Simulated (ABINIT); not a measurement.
The system is MoP2.

```
Mo P
1.0
     1.58170   -5.59848    0.00000
     1.58170    5.59848    0.00000
     0.00000    0.00000    4.99442
Mo P
2 4
Direct
  0.09353 0.90647 0.99907
  0.90647 0.09353 0.49907
  0.70035 0.29965 0.69571
  0.29965 0.70035 0.19571
  0.43088 0.56912 0.88023
  0.56912 0.43088 0.38023
```

The cell is a database's computed one.

```yaml
Program: ABINIT 10.8.3 (patched build)
Task: single point
Functional: PBE
Potentials_or_basis: JTH PAW PBE v2.0
Cutoff: 544 eV
k_mesh: 9 × 9 × 6
Occupations: fermi-dirac, width 0.05 eV
Spin: no spin polarisation
```

On this cell: pressure 1.4 GPa; largest force 0.324 eV/Å; band gap on the k mesh none (metal or under the smearing width).

The same run follows on a disturbed copy (atoms moved at random, drawn with an rms of 0.05 Å):

```
Mo P
1.0
     1.58170   -5.59848    0.00000
     1.58170    5.59848    0.00000
     0.00000    0.00000    4.99442
Mo P
2 4
Direct
  0.08706 0.90370 0.99884
  0.90240 0.08865 0.49442
  0.69599 0.29372 0.70445
  0.29346 0.69775 0.20262
  0.40803 0.54642 0.87910
  0.57709 0.43623 0.38911
```

Problem. What does the disturbed cell give?

Solution. The energy (extrapolated to zero smearing) moves by +8.1 meV/atom; pressure 1.2 GPa; largest force 0.684 eV/Å; band gap on the k mesh none (metal or under the smearing width).

Forces on the atoms (eV/Å):
```
Mo  -0.145 -0.346  0.367
Mo  -0.074  0.032  0.621
P   -0.006 -0.316 -0.120
P   -0.001  0.050 -0.568
P    0.492  0.388  0.274
P   -0.266  0.192 -0.575
```

Stress tensor (GPa, compression positive):
```
 1.00  0.79  0.06
 0.79  1.89 -0.90
 0.06 -0.90  0.60
```

Of two timed runs behind this (PBE single point; inputs of 6 atoms), the shorter took 1.8 min of wall time and the longer 4.8 min, on 4 MPI ranks of Arm Neoverse V1. Launch command: `mpirun --bind-to none -np 4 abinit run.abi > log 2>&1`. The hosts were shared with other jobs, which can slow a run.
